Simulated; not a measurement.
Set up this calculation, as the native input.

```
Task                : single point
Functional          : PBEsol
Potentials or basis : built-in PAW
Cutoff              : 420 eV (not typed: the program's choice for these potentials)
k mesh              : 10 × 10 × 5
Occupations         : fermi-dirac, width 0.05 eV
Spin                : collinear spin, ferromagnetic start
Starting moments    : [4.0, 4.0] μB
Fixed moment        : 8 μB
```

Crystal: V.

```
V
1.0
     2.60429    0.00000    0.00000
    -1.30215    2.25538    0.00000
     0.00000    0.00000    4.72334
V
2
Direct
  0.33333 0.66667 0.25000
  0.66667 0.33333 0.75000
```

This isn't the form of V at room conditions, which is bcc.

These files were run (other wordings do the same):

input.yaml

```yaml
crystal:
  lattice:
    - [2.6042941027, 0.0, 0.0]
    - [-1.3021470513, 2.2553848518, 0.0]
    - [0.0, 0.0, 4.723336]
  atoms:
    - { symbol: V, position: [0.3333333333, 0.6666666667, 0.25], spin: 4.0 }
    - { symbol: V, position: [0.6666666667, 0.3333333333, 0.75], spin: 4.0 }
hamiltonian:
  xc: pbesol
  pseudopotentials: { kind: paw }
magnetization:
  spin_polarized: true
  initial_magnetization: 8.0
  spin_locking: { lock_magnetization: hard }
kpoints:
  mp_grid: { grid: [10, 10, 5] }
scf:
  occupations: { method: fermi_dirac, width: 0.05 }
  lower_state_search: "off"
output:
  forces: true
  stress: true
  eigenvalues: true
```

Potentials or basis: built-in PAW.

Command:

```console
$ dft run input.yaml --threads 2 --pin off --max-ram 5632MiB --backend cpu --events-out ev --progress --plain --runs-dir out
```

Results of the run:

```json
{
 "Pressure": "57.9 GPa",
 "Net moment": "8.00 μB per cell",
 "Absolute moment": "8.00 μB per cell",
 "Site moments": "V +3.09 μB"
}
```

Caveat: the pressure on the cell as given is tens of GPa; the total moment is fixed, so each spin has its own Fermi level; the PAW data sets come from PBE, with cores solved anew for the run's functional, which leaves a small shift of forces and pressure; the thresholds are loose for stress.

It took 2 s on 2 threads of Arm Neoverse V1, on a shared host, peak memory 0.29 GiB.
